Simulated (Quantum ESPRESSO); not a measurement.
# TiPd: relaxation of cell and atoms with PBEsol+rVV10

Crystal: TiPd.

```
Pd Ti
1.0
     2.81471    0.00000    0.00000
     0.00000    2.81471    0.00000
     0.00000    0.00000    3.86576
Pd Ti
1 1
Direct
  0.50000 0.50000 0.50000
  0.00000 0.00000 0.00000
```

The cell comes from a database or a generator and needn't be the stable form of this composition.

```json
{"Program": "Quantum ESPRESSO 7.5", "Task": "relaxation of cell and atoms", "Functional": "PBEsol", "Dispersion": "rVV10", "Potentials or basis": "GBRV 1.5 PBEsol", "Cutoff": "612 eV", "Density cutoff": "4898 eV", "k mesh": "9 × 9 × 7", "Occupations": "fermi-dirac, width 0.05 eV", "Spin": "no spin polarisation", "ASE optimiser": "LBFGS", "rVV10 parameter b": "6.3", "Mixing beta": "0.5", "Most SCF iterations": "120", "SCF threshold": "4e-10 Ry"}
```

```yaml
Relaxed_volume: 14.60 Å³/atom
Relaxed_cell: a = 2.772 Å, b = 2.772 Å, c = 3.800 Å, α = 90.00°, β = 90.00°, γ = 90.00°
Space_group_after_relaxing_to_0.05_Å: P4/mmm (No. 123)
Energy_gained_by_relaxing: 18.1 meV/atom
Ionic_steps: 4
Pressure_after_relaxing: 0.0 GPa
Band_gap_on_the_k_mesh: none (metal or under the smearing width)
```

The path:
| step | energy change (eV) | largest force (eV/Å) | pressure (GPa) | volume (Å³) |
| --- | --- | --- | --- | --- |
| 1 | 0.0000 | 0.0000 | -8.17 | 30.63 |
| 2 | -0.0212 | 0.0000 | -5.49 | 30.12 |
| 3 | -0.0360 | 0.0000 | 0.36 | 29.15 |
| 4 | -0.0362 | 0.0000 | -0.01 | 29.21 |

Final structure:
```cif
data_structure
_symmetry_space_group_name_H-M 'P 1'
_symmetry_Int_Tables_number 1
_cell_length_a 2.7724
_cell_length_b 2.7724
_cell_length_c 3.8003
_cell_angle_alpha 90.000
_cell_angle_beta 90.000
_cell_angle_gamma 90.000
_cell_volume 29.21
loop_
_atom_site_label
_atom_site_type_symbol
_atom_site_fract_x
_atom_site_fract_y
_atom_site_fract_z
_atom_site_occupancy
Pd1 Pd 0.50000 0.50000 0.50000 1
Ti1 Ti 0.00000 0.00000 0.00000 1
```

Levels at points of the mesh, in eV from the Fermi level:
| k point | band 10 | band 11 | band 12 | band 13 | band 14 | band 15 | band 16 | band 17 | band 18 | band 19 |
| --- | --- | --- | --- | --- | --- | --- | --- | --- | --- | --- |
| (0.00, 0.00, 0.00) | -5.51 | -3.06 | -3.06 | -1.90 | -0.50 | 0.71 | 2.94 | 2.94 | 3.22 | 3.24 |

Run time: 87 s on 2 MPI ranks on Arm Neoverse V1, on a shared host, peak memory 0.22 GiB a rank.

Caveat: rVV10's parameter b was fitted to another functional; pairwise dispersion overbinds metals, which lowers pressure and volume.
